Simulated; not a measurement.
What moves the pressure of HfN?

```xyz
2
Lattice="0.0000 2.2590 2.2590 2.2590 0.0000 2.2590 2.2590 2.2590 0.0000" Properties=species:S:1:pos:R:3 pbc="T T T"
Hf    0.0000    0.0000    0.0000
N     2.2590    2.2590    2.2590
```

Atom numbers follow the list: Hf1, N2.

The geometry is COD entry 1539063, unchecked; take it as a test cell.

Spin polarisation is left out, and whether a magnetic state lies lower isn't shown here.

These are results of DFT, PBE, all-electron LAPW, scalar-relativistic, not measurements.

Settings: a Γ-centred 10×10×10 k mesh, Fermi–Dirac smearing of 0.03 eV, basis error target 1 meV/atom, no spin polarisation.

Spin–orbit coupling is off unless a change turns it on.

In this reference run the pressure is 5.5 GPa (positive in compression). Each change below is made alone, on the same k mesh, with fractional coordinates held unless an atom is moved; x, y and z are the Cartesian axes.

Task: One change shifts the pressure by -4.1 GPa. Which?
A. volume scaled by 0.99
B. x and y strained by -3 %, z held
C. equal xy, yz and zx engineering shear strains of -2 %
D. functional r2scan
E. functional lda
F. spin-orbit coupling on

Result: D. The others give: functional lda, -14.8 GPa; equal xy, yz and zx engineering shear strains of -2 %, +0.1 GPa; x and y strained by -3 %, z held, +20.5 GPa; spin-orbit coupling on, -0.3 GPa; volume scaled by 0.99, +2.9 GPa.

Cost: 7 timed runs behind this (inputs of 2 atoms) took 8.3 s to 2.5 min of wall time each (median 20 s), on one thread of various Arm Neoverse and Intel Xeon processors (where recorded). Launch command of the longest: `dft run input.yaml --threads 1 --pin off --max-ram 2048MiB --backend cpu --events-out ev --progress --plain --runs-dir out`. Some hosts were shared, so the times are rough. The program was a development build.
